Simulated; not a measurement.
Crystal: CaMn2P2.

```xyz
5
Lattice="3.7946 0.0000 0.0000 -1.8973 3.2862 0.0000 0.0000 0.0000 6.7817" Properties=species:S:1:pos:R:3 pbc="T T T"
Mn    1.8973    1.0954    2.5998
Mn    0.0000    2.1908    4.1820
Ca    0.0000    0.0000    0.0000
P     0.0000    2.1908    1.9124
P     1.8973    1.0954    4.8693
```

The cell is a database's computed one.

Base run:

```yaml
Program: an electronic-structure code
Functional: PBEsol
Potentials_or_basis: built-in PAW
Cutoff: "420 eV (not typed: the program's choice for these potentials)"
k_mesh: 6 × 6 × 3
Occupations: fermi-dirac, width 0.05 eV
Spin: no spin polarisation
```

Its results: band gap on the k mesh none (metal or under the smearing width); pressure -9.6 GPa; largest force 1.192 eV/Å.

Question: After a change of settings the same cell gave: band gap on the k mesh none (metal or under the smearing width); pressure -1.0 GPa; net moment 0.00 μB per cell; site moments Mn -2.29, +2.29; Ca -0.00; P +0.02, -0.02 μB; largest force 0.302 eV/Å. Which change was it?
A. spin from no spin polarisation to collinear spin, random start
B. spin from no spin polarisation to collinear spin, ferromagnetic start
C. functional from PBEsol to PBE; spin from no spin polarisation to collinear spin, ferromagnetic start

Answer: A.

Caveats: the PAW data sets come from PBE, with cores solved anew for the run's functional, which leaves a small shift of forces and pressure; forces of over 1 eV/Å show positions far from the minimum, so gaps and moduli don't describe the material at rest (some runs).

Wall times with 5 atoms in the input: PBE single point, 5.1 s; PBEsol single point (5 runs), 1.5 to 9.8 s each. They ran on 2 threads of Arm Neoverse V2. Launch command: `dft run input.yaml --threads 2 --pin off --max-ram 5632MiB --backend cpu --events-out ev --progress --plain --runs-dir out`. Each time covers all that its run computed. The hosts were shared, and the program was a development build.
